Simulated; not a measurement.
OH₃Cl (R3m) from a database of computed structures was relaxed with 3 functionals in a plane-wave code, cell and atoms free, the symmetry of the start kept (meshes: PBE-D3(BJ) 6×6×6, r2SCAN+rVV10 6×6×6, PBE-D4 6×6×6). No spin polarisation and no zero-point or thermal motion.

The PBE-D4 result:
```xyz
5
Lattice="2.3890 1.3793 3.0714 -2.3890 1.3793 3.0714 0.0000 -2.7586 3.0714" Properties=species:S:1:pos:R:3 pbc="T T T"
H     0.8387    0.4842    3.8155
H    -0.8387    0.4842    3.8155
H     0.0000   -0.9684    3.8155
Cl    0.0000    0.0000    0.0922
O     0.0000    0.0000    4.1622
```

It is trigonal, R3m (No. 160); a = 4.778 Å, c = 9.214 Å in the conventional setting, 12.15 Å³ an atom. H has 1 O at 1.03 Å and 1 Cl at 1.91 Å; Cl has 3 H at 1.91 Å; O has 3 H at 1.03 Å.

Task: Order the functionals by the relaxed volume, smallest first.
A. r2SCAN+rVV10
B. PBE-D3(BJ)
C. PBE-D4

Result: A (10.86 Å³/atom), B (12.06 Å³/atom), C (12.15 Å³/atom).

Task: What lattice does r2SCAN+rVV10 give?

Result: a = 4.827 Å, c = 8.074 Å; the volume differs by -10.6 % from PBE-D4's. Around H lie 1 O at 1.01 Å and 1 Cl at 1.93 Å; around Cl lie 3 H at 1.93 Å; around O lie 3 H at 1.01 Å.

Task: How does the cell change with PBE-D3(BJ)?

Result: a = 4.783 Å, c = 9.129 Å; the volume differs by -0.7 % from PBE-D4's. H has 1 O at 1.03 Å and 1 Cl at 1.91 Å; Cl has 3 H at 1.91 Å; O has 3 H at 1.03 Å.

Wall times with 5 atoms in the input: PBE band structure, 2.7 s; PBE-D4 relaxation, 8.1 s; PBE-D3(BJ) relaxation, 17 s; r2SCAN+rVV10 relaxation, 27 s. They ran on 4 threads of Arm Neoverse V1. The times give a sense of scale, and aren't a controlled comparison. The hosts were shared, so the times are rough. The program was a development build.
